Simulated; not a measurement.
## A run on Hf2Si that went wrong

Someone meant to compute Hf2Si with PBE, plane waves and PAW and wrote this input.

```yaml
crystal:
  lattice:
    - [-3.275352224, 3.275352224, 2.582823393]
    - [3.275352224, -3.275352224, 2.582823393]
    - [3.275352224, 3.275352224, -2.582823393]
  atoms:
    - { symbol: Hf, position: [0.84351362, 0.65648638, 0.5] }
    - { symbol: Hf, position: [0.34351362, 0.84351362, 0.18702724] }
    - { symbol: Hf, position: [0.15648638, 0.34351362, 0.5] }
    - { symbol: Hf, position: [0.65648638, 0.15648638, 0.81297276] }
    - { symbol: Si, position: [0.75, 0.75, 0.0] }
    - { symbol: Si, position: [0.25, 0.25, 0.0] }
basis:
  ecutwfc: 420
kpoints:
  mp_grid: { grid: [10, 10, 10] }
hamiltonian:
  xc: pbe
scf:
  occupations: { method: fixed }
output:
  forces: true
  stress: true
  eigenvalues: true
```

Command:

```bash
dft run input.yaml --threads 1 --pin off --max-ram 2560MiB --backend cpu --events-out ev --progress --plain --runs-dir out
```

From the log (HF is the Harris–Foulkes energy, dr2 the density residual in eV):

```text
Pseudopotential: Hf, paw, valence charge 26, recommended cutoff 420 eV (normal)
Pseudopotential: Si, paw, valence charge 4, recommended cutoff 420 eV (normal)
Crystal: 6 atoms, lattice volume = 110.833 Å³
Basis set: ecut = 420 eV, 2153 PW (Γ), exchange–correlation on 72×72×72 points (8 copies of the dense FFT grid, shifted against one another)
Bands: 68, of which v1, the nominal top of the filled ones, is band 56 counted from 1 (55 counted from 0)
Symmetry: 16 space group operations
Space group: I4/mcm (ITA 140), of the structure as read, at distance tolerance 4.8e-5 Å
k-points: 102 of 1000
Initial density: superposition of atomic densities, corrected by the library's trained network
SCF iter   1: HF=-64161.449870 eV  Δρ=4.44e-3  dr2=4.26e-2
SCF iter   2: HF=-64161.442239 eV  Δρ=2.17e-3  dr2=7.70e-3
SCF iter   3: HF=-64161.440937 eV  Δρ=4.89e-4  dr2=2.39e-4
SCF iter   4: HF=-64161.440952 eV  Δρ=2.68e-4  dr2=6.34e-5
SCF iter   5: HF=-64161.440885 eV  Δρ=4.78e-5  dr2=1.98e-6
SCF iter   6: HF=-64161.440894 eV  Δρ=8.74e-6  dr2=7.47e-8
SCF iter   7: F=-64161.440894 eV  HF=-64161.440894 eV  Δρ=1.87e-6  dr2=2.41e-9
WARN: a fill by count may have filled part of one level: at k-index 97 the highest filled band, 18.935963 eV, and the lowest empty band, 18.935963 eV, stand 1.066e-14 eV apart, within the solve's uncertainty, 3.162e-4 eV. If they are one level, whatever splits it, however little, can move the result …
SCF 1 converged in 7 iterations: F = -64161.440894 eV  dr2 = 2.41e-9
SCF converged after 7 iterations
Free energy (F): -64161.440894 eV
E sigma→0 (E₀):  -64161.440894 eV
Fermi energy:    18.935963 eV
--- Forces (eV/Å), atoms counted from 1 ---
  atom   1  Hf    -0.00435830     0.00435830     0.00000000
  atom   2  Hf     0.00435830     0.00435830     0.00000000
  atom   3  Hf     0.00435830    -0.00435830     0.00000000
  atom   4  Hf    -0.00435830    -0.00435830    -0.00000000
  atom   5  Si     0.00000000    -0.00000000     0.00000000
  atom   6  Si     0.00000000     0.00000000     0.00000000
--- Stress (GPa, compression-positive) ---
        2.615085       0.000000       0.000000
        0.000000       2.615085       0.000000
       -0.000000      -0.000000       1.437246
  P = ⅓ Tr σ = 2.2225 GPa (22.225 kbar)
```

Problem. Which fault does the input hold?
A. A smearing that washes the moments out
B. Fixed occupations on a metal
C. Lattice vectors in bohr read as angstrom
D. A relaxation cut at too few steps
E. A Hubbard U on a species that isn't in the cell

Solution. B. Bands cross the Fermi level, so no fixed count of filled bands holds at every k-point. The cure is a smearing.

Fix:

```diff
 scf:
-  occupations: { method: fixed }
+  occupations: { method: gaussian, width: 0.1 }
```

The mended run converges, with a pressure of 2.21 GPa, a largest force of 0.056 eV/Å, no gap. The faulty run's energy lay 8.23 meV per atom higher. The faulty run also carried warnings: band overlap at count; metallic iterate.

The mended run took 36 s on 1 thread of Intel(R) Xeon(R) Platinum 8488C (Sapphire Rapids), on a shared host, peak memory 0.8 GiB.